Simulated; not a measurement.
# Two states of VIr

```yaml
crystal:
  lattice:
    - [2.86709, 3.34486, 0.00000]
    - [2.86709, -3.34486, 0.00000]
    - [0.00000, 0.00000, -2.76857]
  atoms:
    - { symbol: Ir, position: [0.22000, 0.78000, 0.50000] }
    - { symbol: Ir, position: [0.78000, 0.22000, 0.50000] }
    - { symbol: V, position: [0.28000, 0.28000, 0.00000] }
    - { symbol: V, position: [0.72000, 0.72000, 0.00000] }
```

The numbers come from plane-wave PAW DFT: PBEsol, with U_eff = 1.16 eV on V d (atomic projectors), 420 eV, 4×4×7 Γ-centred k points, fermi-dirac occupations (width 0.1 eV). Nothing was relaxed.

State A: V3 down, V4 down (collinear spin). State B: no moments (no spin polarisation).

Which state is lower, and how do they differ?

State A is lower by 7.0 meV an atom at zero smearing; in free energy at this smearing B lies +3.9 meV an atom from A. So small a gap isn't resolved on this mesh where a state is a metal.

```csv
state,free energy (meV/atom),largest moment in a small sphere (μB),net moment (μB/cell),gap on mesh (eV),pressure (GPa),largest force (eV/Å)
A,0.0,0.32,0.69,metal,4.1,1.11
B,3.9,0.00,0.00,metal,3.7,1.32
```

Origin: a database entry at a rescaled volume. Caveats: the k mesh is coarse if the cell is a metal.

Timing: of two timed runs behind this (inputs of 4 atoms), the shorter took 30 s of wall time and the longer 94 s, on one thread (processor not recorded). The program was a development build.
